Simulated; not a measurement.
Li5NCl2: the change of force along mode and pressure with amplitude

A normal mode of the cell frozen into a crystal at growing amplitude, by plane-wave density functional theory with PAW datasets, free energies less that of the undisturbed cell, pressure positive in compression; scalar-relativistic. The results are calculated, by an electronic-structure code.

The cell before atoms are moved (space group R-3m, No. 166):
```
CELL_PARAMETERS angstrom
1.82350 1.05280 9.59740
-1.82350 1.05280 9.59740
0.00000 -2.10560 9.59740
ATOMIC_POSITIONS crystal
Li 0.50000 0.50000 0.50000
Li 0.93350 0.93350 0.93350
Li 0.06650 0.06650 0.06650
Li 0.67420 0.67420 0.67420
Li 0.32580 0.32580 0.32580
N 0.00000 0.00000 0.00000
Cl 0.21830 0.21830 0.21830
Cl 0.78170 0.78170 0.78170
```

Settings of every row: functional PBE; dispersion none; spin none; wave cutoff 420 eV; k mesh 12x12x12; occupations gaussian; smearing width 0.05 eV; k shift 0x0x0; start relaxed.

Atom:
```csv
element,mode x (displacement for amplitude 1),mode y (displacement for amplitude 1),mode z (displacement for amplitude 1)
Li,0,0,0
Li,0,0,0.0145
Li,0,0,-0.0145
Li,0,0,1
Li,0,0,-1
N,0,0,0
Cl,0,0,-0.0432
Cl,0,0,0.0432
```

Limits: the cell comes from a prototype or a list of computed structures and needn't be the stable phase.

```csv
row,amplitude (Å of the largest displacement),force along mode (eV/Å),pressure (GPa),energy change (meV a cell)
1,-0.12,0.1786,0.167,13.3
2,-0.09,0.1545,0.139,8.2
3,-0.06,0.1193,0.106,4.1
4,0,0.0075,0.024,0
5,0.03,-0.0724,-0.023,0.9
6,0.09,?,?,?
7,0.12,-0.4182,-0.183,21.8
```

Question: what force along mode and pressure should row 6 give?

Worked fit of force along mode. Take t = amplitude, in Å of the largest displacement. The shown rows have t = -0.12, -0.09, -0.06, 0, 0.03, 0.12. Least squares give force along mode = 0.00659 − 2.46824 × t − 8.8504 × t² eV/Å; a straight line predicts inner rows, each left out in turn, worse (root mean square 0.055 against 0.004 eV/Å). The rows lie off it by 0.0033, -0.0025, -0.0035, 0.0009, 0.0030, -0.0012 (root mean square 0.0026 eV/Å), a smooth pattern that one more power would take up: the form is only approximate. The withheld row has t = 0.09, so the fit gives 0.00659 − 2.46824 × (0.09) − 8.8504 × (0.09)² = -0.2872 eV/Å.

The calculation gave -0.2849 eV/Å. The fit lies 0.0023 eV/Å (0.39 % of the column's range) below it; its largest miss of a shown row is 0.0035 eV/Å.

Worked fit of pressure. Take t = amplitude, in Å of the largest displacement. The shown rows have t = -0.12, -0.09, -0.06, 0, 0.03, 0.12. Least squares give pressure = 0.0243 − 1.4656 × t − 2.219 × t² GPa; a straight line predicts inner rows, each left out in turn, worse (root mean square 0.013 against 0.0017 GPa). The rows lie off it by -0.001, 0.001, 0.002, 0.000, -0.001, 0.001. The withheld row has t = 0.09, so the fit gives 0.0243 − 1.4656 × (0.09) − 2.219 × (0.09)² = -0.126 GPa.

The calculation gave -0.128 GPa. The fit lies 0.002 GPa (1.6 % of the value, 0.57 % of the column's range) above it; its largest miss of a shown row is 0.002 GPa.

The other values of row 6: energy change 11.3 meV a cell.
